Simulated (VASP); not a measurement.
# HgTe (P3_121) in VASP: single point with r2SCAN

Aim: the single point of HgTe with r2SCAN.

All numbers are computed with VASP 6.6.1; they aren't measurements. Logs are shortened: lines on timing, memory, paths and dates and some standing lists are left out, and cuts for length are marked.

## 1. The structure

Symmetry: P3_121, No. 152, trigonal system. Conventional cell: a = 4.655 Å, b = 4.655 Å, c = 10.423 Å, α = 90.00°, β = 90.00°, γ = 120.00°. Hg (site symmetry 2) has 2 Te at 2.71 Å as nearest neighbours. Te (site symmetry 2) is surrounded by 2 Hg at 2.71 Å.

Measurements of this composition are mostly on another form, of space group No. 216.

## 2. Single point, r2SCAN

Input file POSCAR:

```
HgTe
1.0
    4.6554376687      0.0000000000      0.0000000000
   -2.3277188344      4.0317272869      0.0000000000
    0.0000000000      0.0000000000     10.4231890000
Hg Te
3 3
Direct
    0.3069017002      0.3069017002      0.0000000000
    0.0000000000      0.6930982998      0.6666666667
    0.6930982998      0.0000000000      0.3333333333
    0.4888812053      0.4888812053      0.5000000000
    0.0000000000      0.5111187947      0.1666666667
    0.5111187947      0.0000000000      0.8333333333
```

Input file INCAR.step1:

```
SYSTEM = HgTe
PREC = Accurate ; ENCUT = 520
ISMEAR = 0 ; SIGMA = 0.01
LREAL = .False. ; LASPH = .True.
NELM = 100 ; NBANDS = 36
GGA = PE ; ALGO = Normal
EDIFF = 1E-4 ; LWAVE = .True.
LCHARG = .False.
```

Input file INCAR.step2:

```
SYSTEM = HgTe
PREC = Accurate ; ENCUT = 520
EDIFF = 1E-6 ; ISMEAR = 0
SIGMA = 0.01 ; LREAL = .False.
LASPH = .True. ; NELM = 100
ALGO = Normal ; ISIF = 2
LWAVE = .False. ; LCHARG = .True.
METAGGA = R2SCAN ; LMIXTAU = .True.
LELF = .True. ; LVHAR = .True.
NBANDS = 36 ; ISTART = 1
```

Input file KPOINTS:

```
Automatic mesh
0
Gamma
  3 3 1
  0 0 0
```

Potentials or basis: VASP PAW PBE potentials, release 64 (Hg, Te).

The run is started by

```
cat potpaw_PBE.64/Hg/POTCAR potpaw_PBE.64/Te/POTCAR > POTCAR
cp INCAR.step1 INCAR
mpirun -np 1 vasp_std > vasp.out
cp INCAR.step2 INCAR
mpirun -np 1 vasp_std > vasp.out
```

OUTCAR:

```text
SYSTEM = HgTe
   PREC = Accurate
   ENCUT = 520
   EDIFF = 1E-6
   ISMEAR = 0
   LREAL = .False.
   LASPH = .True.
   NELM = 100
   ISIF = 2
   METAGGA = R2SCAN
   ISTART = 1

 ion  position               nearest neighbor table
   1  0.307  0.307  0.000-   5 2.71   6 2.71   5 3.36   6 3.36   6 3.67   5 3.67
   2  0.000  0.693  0.667-   6 2.71   4 2.71   6 3.36   4 3.36   6 3.67   4 3.67
   3  0.693  0.000  0.333-   5 2.71   4 2.71   5 3.36   4 3.36   5 3.67   4 3.67
   4  0.489  0.489  0.500-   2 2.71   3 2.71   2 3.36   3 3.36   3 3.67   2 3.67
   5  0.000  0.511  0.167-   3 2.71   1 2.71   3 3.36   1 3.36   3 3.67   1 3.67
   6  0.511  0.000  0.833-   2 2.71   1 2.71   2 3.36   1 3.36   2 3.67   1 3.67

  LATTYP: Found a hexagonal cell.
 ALAT       =     4.6554376687
 C/A-ratio  =     2.2389278392

  Lattice vectors:

 A1 = (   4.6554376687,   0.0000000000,   0.0000000000)
 A2 = (  -2.3277188344,   4.0317272869,   0.0000000000)
 A3 = (   0.0000000000,   0.0000000000,  10.4231890000)

Analysis of symmetry for initial positions (statically):
=====================================================================
 Subroutine PRICEL returns:
 Original cell was already a primitive cell.

 Routine SETGRP: Setting up the symmetry group for a
 hexagonal supercell.

 Subroutine GETGRP returns: Found  6 space group operations
 (whereof  2 operations were pure point group operations)
 out of a pool of 24 trial point group operations.

The static configuration has the point symmetry C_2 .
 The point group associated with its full space group is D_3 .

Analysis of symmetry for dynamics (positions and initial velocities):
=====================================================================
 Subroutine PRICEL returns:
 Original cell was already a primitive cell.

 Routine SETGRP: Setting up the symmetry group for a
 hexagonal supercell.

 Subroutine GETGRP returns: Found  6 space group operations
 (whereof  2 operations were pure point group operations)
 out of a pool of 24 trial point group operations.

The dynamic configuration has the point symmetry C_2 .
 The point group associated with its full space group is D_3 .

 Subroutine INISYM returns: Found  6 space group operations
 (whereof  2 operations are pure point group operations),
 and found     1 'primitive' translations

----------------------------------------------------------------------------------------

                                     Primitive cell

  volume of cell :     195.6376

  direct lattice vectors                    reciprocal lattice vectors
     4.655437669  0.000000000  0.000000000     0.214802575  0.124016325  0.000000000
    -2.327718834  4.031727287  0.000000000     0.000000000  0.248032649  0.000000000
     0.000000000  0.000000000 10.423189000     0.000000000  0.000000000  0.095939928

  length of vectors
     4.655437669  4.655437669 10.423189000     0.248032649  0.248032649  0.095939928

  position of ions in fractional coordinates (direct lattice)
     0.306901700  0.306901700  0.000000000
     0.000000000  0.693098300  0.666666667
     0.693098300  0.000000000  0.333333333
     0.488881205  0.488881205  0.500000000
     0.000000000  0.511118795  0.166666667
     0.511118795  0.000000000  0.833333333

  ion indices of the primitive-cell ions
   primitive index   ion index
                 1           1
                 2           2
                 3           3
                 4           4
                 5           5
                 6           6

----------------------------------------------------------------------------------------

 KPOINTS: Automatic mesh

Automatic generation of k-mesh.
 Grid dimensions read from file:
 generate k-points for:    3    3    1

 Generating k-lattice:

  Cartesian coordinates                     Fractional coordinates (reciprocal lattice)
     0.071600858  0.041338775  0.000000000     0.333333333  0.000000000  0.000000000
     0.000000000  0.082677550  0.000000000     0.000000000  0.333333333  0.000000000
     0.000000000  0.000000000  0.095939928     0.000000000  0.000000000  1.000000000

  Length of vectors
     0.082677550  0.082677550  0.095939928

  Shift w.r.t. Gamma in fractional coordinates (k-lattice)
     0.000000000  0.000000000  0.000000000

 Subroutine IBZKPT returns following result:
 ===========================================

 Found      3 irreducible k-points:

 Following reciprocal coordinates:
            Coordinates               Weight
  0.000000  0.000000  0.000000      1.000000
  0.333333 -0.000000  0.000000      6.000000
  0.333333  0.333333  0.000000      2.000000
   k-points           NKPTS =      3   k-points in BZ     NKDIM =      3   number of bands    NBANDS=     36
   number of dos      NEDOS =    301   number of ions     NIONS =      6
   total plane-waves  NPLWV = 103680
   dimension x,y,z NGX =    36 NGY =   36 NGZ =   80
   dimension x,y,z NGXF=    72 NGYF=   72 NGZF=  160
   ions per type =               3   3
   NGX,Y,Z   is equivalent  to a cutoff of  12.86, 12.86, 12.76 a.u.
   NGXF,Y,Z  is equivalent  to a cutoff of  25.71, 25.71, 25.52 a.u.
 SYSTEM =  HgTe
   PREC   = accura    normal or accurate (medium, high low for compatibility)
   ISTART =      1    job   : 0-new  1-cont  2-samecut
   ICHARG =      0    charge: 1-file 2-atom 10-const
   ISPIN  =      1    spin polarized calculation?
   LNONCOLLINEAR =      F non collinear calculations
   LSORBIT =      F    spin-orbit coupling
   LASPH  =      T    aspherical Exc in radial PAW
   ENCUT  =  520.0 eV  38.22 Ry    6.18 a.u.   8.66  8.66 19.38*2*pi/ulx,y,z
   NELM   =    100;   NELMIN=  2; NELMDL=  0     # of ELM steps
   EDIFF  = 0.1E-05   stopping-criterion for ELM
   LREAL  =      F    real-space projection
[... 7 lines left out ...]
   TEBEG  =    0.0;   TEEND  =   0.0 temperature during run
   PSTRESS=    0.0 pullay stress
   NELECT =      54.0000    total number of electrons
   NUPDOWN=      -1.0000    fix difference up-down
   EMIN   =  10.00;   EMAX   =-10.00  energy-range for DOS
   EFERMI =   0.00;   METHOD = LEGACY
   ISMEAR =     0;   SIGMA  =   0.01  broadening in eV -4-tet -1-fermi 0-gaus
   EFERMI_NEDOS =   21; number of points for ismear=-14 and -15
   IALGO  =     38    algorithm
   IMIX   =      4    mixing-type and parameters
     AMIX     =   0.40;   BMIX     =  1.00
     AMIX_MAG =   1.60;   BMIX_MAG =  1.00
  volume/ion in A,a.u.               =      32.61       220.04
  Fermi-wavevector in a.u.,A,eV,Ry     =   1.065914  2.014285 15.458555  1.136172
  Thomas-Fermi vector in A             =   2.201481
   LORBIT       =      0    0 simple, 1 ext, 2 COOP (PROOUT), +10 PAW based schemes
   METAGGA = R2SCAN    functional components
   LHFCALC =     F    Hartree Fock is set to
   AEXX    =    0.0000 exact exchange contribution
   IVDW    =     0    specifies the selected vdW correction
   LEPSILON=     F    determine dielectric tensor
   LRPA    =     F    only Hartree local field effects (RPA)
 non-spin polarized calculation
 Gauss-broadening in eV      SIGMA  =   0.01
  energy-cutoff  :      520.00
  volume of cell :      195.64
 maximum number of plane-waves:      5269
 NGX is ok and might be reduce to    36
   NGX = 17   NGY = 17   NGZ = 39

 number of electron      53.9999993 magnetization

 Free energy of the ion-electron system (eV)
  ---------------------------------------------------
  ext. energy  EPLUGINS =         0.00000000
  ---------------------------------------------------
  free energy    TOTEN  =      -225.03332733 eV

  energy without entropy =     -225.03332733  energy(sigma->0) =     -225.03332733

 E-fermi :   2.9004     XC(G=0):  -9.5879

 val. band max:        2.8547595570   @ k =   0.0000   0.0000   0.0000
 cond. band min:       3.9618206549   @ k =   0.0000   0.0000   0.0000
 fundamental gap:      1.1070610979
 Fermi energy:         2.9004101768

 k-point     1 :       0.0000    0.0000    0.0000
  band No.  band energies     occupation
      1      -9.2474      2.00000
      2      -8.3350      2.00000
      3      -8.3350      2.00000
      4      -4.5555      2.00000
      5      -4.5555      2.00000
      6      -4.2763      2.00000
      7      -4.2489      2.00000
      8      -4.2489      2.00000
      9      -4.1101      2.00000
     10      -4.0278      2.00000
     11      -4.0211      2.00000
     12      -4.0211      2.00000
     13      -3.8314      2.00000
     14      -3.8314      2.00000
     15      -3.7933      2.00000
     16      -3.7746      2.00000
     17      -3.7746      2.00000
     18      -3.7463      2.00000
     19      -1.5602      2.00000
     20      -1.5602      2.00000
     21       1.2900      2.00000
     22       1.3403      2.00000
     23       1.7431      2.00000
     24       1.7431      2.00000
     25       2.8210      2.00000
     26       2.8548      2.00000
     27       2.8548      2.00000
     28       3.9618      0.00000
     29       5.5808      0.00000
     30       5.5808      0.00000
     31       6.4624      0.00000
     32       6.4624      0.00000
     33       7.2544      0.00000
     34       7.9495      0.00000
     35       7.9495      0.00000
     36       8.7141      0.00000

 k-point     2 :       0.3333   -0.0000    0.0000
  band No.  band energies     occupation
      1      -8.8096      2.00000
      2      -8.3090      2.00000
      3      -8.1646      2.00000
      4      -4.5777      2.00000
      5      -4.5374      2.00000
      6      -4.2598      2.00000
      7      -4.1542      2.00000
      8      -4.1021      2.00000
      9      -4.0881      2.00000
     10      -3.9761      2.00000
     11      -3.9685      2.00000
     12      -3.9385      2.00000
     13      -3.8265      2.00000
     14      -3.8023      2.00000
     15      -3.7409      2.00000
     16      -3.7317      2.00000
     17      -3.6963      2.00000
     18      -3.5721      2.00000
     19      -1.8606      2.00000
     20      -1.4988      2.00000
     21      -0.8115      2.00000
     22       0.3456      2.00000
     23       0.7924      2.00000
     24       1.2026      2.00000
     25       1.4965      2.00000
     26       2.1246      2.00000
     27       2.4119      2.00000
     28       4.5339      0.00000
     29       5.1748      0.00000
     30       5.2997      0.00000
     31       6.1152      0.00000
     32       7.6940      0.00000
     33       7.8400      0.00000
     34       8.1467      0.00000
     35       8.9900      0.00000
     36       9.4848      0.00000

 k-point     3 :       0.3333    0.3333    0.0000
  band No.  band energies     occupation
      1      -8.5108      2.00000
      2      -8.2156      2.00000
      3      -8.2156      2.00000
      4      -4.5502      2.00000
      5      -4.5502      2.00000
      6      -4.1545      2.00000
      7      -4.1545      2.00000
      8      -4.0954      2.00000
      9      -4.0575      2.00000
     10      -3.9547      2.00000
     11      -3.9547      2.00000
     12      -3.8093      2.00000
     13      -3.7998      2.00000
     14      -3.7998      2.00000
     15      -3.7358      2.00000
     16      -3.6877      2.00000
     17      -3.6877      2.00000
     18      -3.3770      2.00000
     19      -1.6614      2.00000
     20      -1.6614      2.00000
     21      -1.6574      2.00000
     22      -0.3908      2.00000
     23       0.2891      2.00000
     24       0.2891      2.00000
     25       1.6525      2.00000
     26       2.0470      2.00000
     27       2.0470      2.00000
     28       4.2416      0.00000
     29       4.8480      0.00000
     30       4.8480      0.00000
     31       8.2341      0.00000
     32       8.2571      0.00000
     33       8.2571      0.00000
     34       8.7463      0.00000
     35       8.7463      0.00000
     36       9.0848      0.00000

------------------------ aborting loop because EDIFF is reached ----------------------------------------

  FORCE on cell =-STRESS in cart. coord.  units (eV):
  Direction    XX          YY          ZZ          XY          YZ          ZX
  --------------------------------------------------------------------------------------
  -------------------------------------------------------------------------------------
  Total        1.3364870      1.3364870      0.4380995     -0.0000000      0.0000000      0.0000000
  in kB       10.9451838     10.9451838      3.5878234     -0.0000000      0.0000000      0.0000000
  external PRESSURE =       8.4927303 kB  Pullay stress =       0.0000000 kB

 VOLUME and BASIS-vectors are now :
 -----------------------------------------------------------------------------
  energy-cutoff  :      520.00
  volume of cell :      195.64
      direct lattice vectors                 reciprocal lattice vectors
     4.655437669  0.000000000  0.000000000     0.214802575  0.124016325  0.000000000
    -2.327718834  4.031727287  0.000000000     0.000000000  0.248032649  0.000000000
     0.000000000  0.000000000 10.423189000     0.000000000  0.000000000  0.095939928

 POSITION                                       TOTAL-FORCE (eV/Angst)
 -----------------------------------------------------------------------------------
      0.71438      1.23734      0.00000         0.002531      0.004384      0.000000
     -1.61334      2.79438      6.94879         0.002531     -0.004384      0.000000
      3.22668      0.00000      3.47440        -0.005062     -0.000000     -0.000000
      1.13798      1.97104      5.21159        -0.017991     -0.031161      0.000000
     -1.18974      2.06069      1.73720        -0.017991      0.031161     -0.000000
      2.37948      0.00000      8.68599         0.035981     -0.000000      0.000000
 -----------------------------------------------------------------------------------
    total drift:                               -0.000002     -0.000004      0.000000

  FREE ENERGIE OF THE ION-ELECTRON SYSTEM (eV)
  ---------------------------------------------------
  free  energy   TOTEN  =      -225.0333273306 eV

  energy  without entropy=     -225.0333273306  energy(sigma->0) =     -225.03332733
```

Wall time 69 s (1 thread of AMD EPYC 9R45 (Zen 5), shared host); peak memory 0.3 GiB.

What came out:

```
Free energy            : -225.0333 eV
Pressure               : 0.8 GPa
Largest force          : 0.036 eV/Å
Band gap on the k mesh : 1.11 eV, direct
```

Forces in eV/Å, atoms in the order of the input:
```
Hg   0.003  0.004  0.000
Hg   0.003 -0.004  0.000
Hg  -0.005  0.000  0.000
Te  -0.018 -0.031  0.000
Te  -0.018  0.031  0.000
Te   0.036  0.000  0.000
```

Stress tensor (GPa, compression positive):
```
1.09 0.00 0.00
0.00 1.09 0.00
0.00 0.00 0.36
```

Caveat: the k mesh is coarse (spacing up to 0.60 Å⁻¹), so the values aren't converged; the PAW data sets were made with another functional, which shifts forces and pressure a little; spin-orbit coupling is left out, which moves the levels of the heavy elements; an odd mesh through Γ misses points on the zone boundary, where band edges often lie.
